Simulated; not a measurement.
# Ni₂Ge (P6_3/mmc)

Computed with DFT PBE, scalar-relativistic, plane waves, PAW.

Cutoff 420 eV; k points 12×12×8 on the computed 6-atom cell (Γ-centred); Gaussian smearing, width 0.10 eV; no spin polarisation.

The structure is relaxed at this level of theory with its symmetry kept. Whether it is the stable form of this composition wasn't checked.

```yaml
crystal:
  lattice:
    - [4.02754, 0.00000, 0.00000]
    - [-2.01377, 3.48795, 0.00000]
    - [0.00000, 0.00000, 5.10109]
  atoms:
    - { symbol: Ni, position: [0.66667, 0.33333, 0.25000] }
    - { symbol: Ni, position: [0.33333, 0.66667, 0.75000] }
    - { symbol: Ni, position: [0.00000, 0.00000, 0.00000] }
    - { symbol: Ni, position: [0.00000, 0.00000, 0.50000] }
    - { symbol: Ge, position: [0.66667, 0.33333, 0.75000] }
    - { symbol: Ge, position: [0.33333, 0.66667, 0.25000] }
```

(1) Formation energy from the elements' standard states (uncorrected)?

(2) Density of states at the Fermi level?

(3) Löwdin character within 0.5 eV of the Fermi level?

(4) Bulk modulus?

(5) Its pressure derivative?

(6) Bader charges (e)?

A ferromagnetic start lost its moments in a first run, so spin was left out; other magnetic orders weren't tried.

Answers

(1) -0.269 eV/atom.

(2) 3.93 states/eV per cell.

(3) Ni 3d 74 %, Ge 4p 18 %.

(4) 174 GPa.

(5) 4.9.

(6) Ni (2 in the cell) -0.19, Ni (2 in the cell) 0.02, Ge (2 in the cell) 0.18.

Cost: 11 of the runs behind this took 1.4 s to 1.8 min of wall time each (median 64 s), on one thread of Intel Xeon Platinum 8375C (Ice Lake), where recorded. Among them: PBE fixed-volume relaxation (7 runs), 62 to 73 s each; PBE single point, 1.8 min; PBE cell relaxation, 1.8 min. Each time covers all that its run computed. Some hosts were shared, and the program was a development build.
